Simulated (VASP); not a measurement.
The system is ZrIr2.

```
CELL_PARAMETERS angstrom
0.00000 3.67950 3.67950
3.67950 0.00000 3.67950
3.67950 3.67950 0.00000
ATOMIC_POSITIONS crystal
Ir 0.12500 0.62500 0.12500
Ir 0.12500 0.12500 0.62500
Ir 0.62500 0.12500 0.12500
Ir 0.12500 0.12500 0.12500
Zr 0.75000 0.75000 0.75000
Zr 0.50000 0.50000 0.50000
```

| Item | Value |
| --- | --- |
| Program | VASP 6.6.1 |
| Task | relaxation of cell and atoms |
| Functional | PBE |
| Potentials or basis | VASP PAW PBE potentials, release 64 (Ir, Zr_sv) |
| Cutoff | 600 eV |
| k mesh | 6 × 6 × 6 |
| Occupations | fermi-dirac, width 0.05 eV |
| Spin | no spin polarisation |

At the start: pressure 7.0 GPa; volume 16.61 Å³/atom.

Q: Where does the relaxation end?

A: Over 4 steps the energy falls by 9.5 meV/atom and the volume is 17.05 Å³/atom (+2.7 %); space group Fd-3m (No. 227, to 0.05 Å).

Step by step:
```tsv
step	energy change (eV)	largest force (eV/Å)	pressure (GPa)	volume (Å³)
1	0.0000	0.0000	6.99	99.63
2	0.3752	0.0000	-15.81	110.45
3	-0.0568	0.0000	-0.20	102.39
4	-0.0569	0.0000	-0.01	102.32
```

Final structure:
```
Ir Zr
1.0
     0.00000    3.71225    3.71225
     3.71225    0.00000    3.71225
     3.71225    3.71225    0.00000
Ir Zr
4 2
Direct
  0.12500 0.62500 0.12500
  0.12500 0.12500 0.62500
  0.62500 0.12500 0.12500
  0.12500 0.12500 0.12500
  0.75000 0.75000 0.75000
  0.50000 0.50000 0.50000
```

Run time: the PBE cell relaxation behind this (6 atoms in its input) took 29 min of wall time on one MPI rank of Intel Xeon Platinum 8259CL (Skylake/Cascade Lake). The command was `mpirun -np 1 vasp_std > vasp.out`. The host was shared with other jobs.
